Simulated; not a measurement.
# Ti3AlC: tests of the settings

The task here is to estimate one member of a computed series from the others.

Method: DFT PBE, scalar-relativistic, plane waves, PAW for the base; runs at other levels say so in their headings and inputs.

1 further run of the same task is left out (set aside as unsound or not needed).

## The system as given

It takes space group Pm-3m (No. 221, cubic). The conventional cell has a = 4.170 Å, b = 4.170 Å, c = 4.170 Å, α = 90.00°, β = 90.00°, γ = 90.00°. Ti (site symmetry 4/mmm) has 2 C at 2.08 Å as nearest neighbours. Al (site symmetry m-3m) has 12 Ti at 2.95 Å as nearest neighbours. C (site symmetry m-3m) is surrounded by 6 Ti at 2.08 Å.

As a file:

```cif
data_structure
_symmetry_space_group_name_H-M 'P 1'
_symmetry_Int_Tables_number 1
_cell_length_a 4.1699
_cell_length_b 4.1699
_cell_length_c 4.1699
_cell_angle_alpha 90.000
_cell_angle_beta 90.000
_cell_angle_gamma 90.000
_cell_volume 72.51
loop_
_atom_site_label
_atom_site_type_symbol
_atom_site_fract_x
_atom_site_fract_y
_atom_site_fract_z
_atom_site_occupancy
Ti1 Ti 0.50000 0.50000 0.00000 1
Ti2 Ti 0.50000 0.00000 0.50000 1
Ti3 Ti 0.00000 0.50000 0.50000 1
Al1 Al 0.00000 0.00000 0.00000 1
C1 C 0.50000 0.50000 0.50000 1
```

Source of the structure: the Materials Project (structure only). It is taken as it stands there.

## The base input

Input file input.yaml:

```yaml
crystal:
  lattice:
    - [4.16993733, 0.0, 0.0]
    - [0.0, 4.16993733, 0.0]
    - [0.0, 0.0, 4.16993733]
  atoms:
    - { symbol: Ti, position: [0.5, 0.5, 0.0] }
    - { symbol: Ti, position: [0.5, 0.0, 0.5] }
    - { symbol: Ti, position: [0.0, 0.5, 0.5] }
    - { symbol: Al, position: [0.0, 0.0, 0.0] }
    - { symbol: C, position: [0.5, 0.5, 0.5] }
basis:
  ecutwfc: 420
kpoints:
  mp_grid: { grid: [8, 8, 8] }
hamiltonian:
  xc: pbe
scf:
  occupations: { method: gaussian, width: 0.1 }
output:
  forces: true
  stress: true
  eigenvalues: true
  populations: true
```

Its results, from an earlier run: -1658.0928 eV/atom at zero smearing, pressure 1.00 GPa, largest force 0.000 eV/Å, no gap on the mesh, in 6 SCF cycles and 4.8 s.

Set-up of the first run:

Input file input.yaml:

```yaml
crystal:
  lattice:
    - [4.16993733, 0.0, 0.0]
    - [0.0, 4.16993733, 0.0]
    - [0.0, 0.0, 4.16993733]
  atoms:
    - { symbol: Ti, position: [0.5, 0.5, 0.0] }
    - { symbol: Ti, position: [0.5, 0.0, 0.5] }
    - { symbol: Ti, position: [0.0, 0.5, 0.5] }
    - { symbol: Al, position: [0.0, 0.0, 0.0] }
    - { symbol: C, position: [0.5, 0.5, 0.5] }
basis:
  ecutwfc: 420
kpoints:
  mp_grid: { grid: [8, 8, 8] }
hamiltonian:
  xc: lda
scf:
  occupations: { method: gaussian, width: 0.1 }
output:
  forces: true
  stress: true
  eigenvalues: true
```

Run with:

```bash
> dft run input.yaml --threads 1 --pin off --max-ram 2560MiB --backend cpu --events-out ev --progress --plain --runs-dir out
```

Among the steps run: Functional set to LDA; Functional: PBEsol; Functional set to r2SCAN.

One table of the session follows, with a row left open; its other results are not shown here.

```
functional  pressure (GPa)
       PBE             1.0
       LDA            -7.3
    PBEsol               ?
    r2SCAN            -0.3
```

**Question.** Estimate the row for PBEsol.

The run gave: pressure (GPa): -3.3. In the column «pressure (GPa)» it lies between LDA (-7.3) and r2SCAN (-0.3).

The times were taken beside other jobs on the same host; read them as orders of magnitude.

Wall times with 5 atoms in the input, where recorded: LDA single point, 3.9 s; PBE single point, 4.8 s; PBEsol single point, 5.8 s; r2SCAN single point, 12 s. They ran on one thread of Arm Neoverse V1. Each time covers all that its run computed. The machines were shared, so the times are rough. The program was a development build.
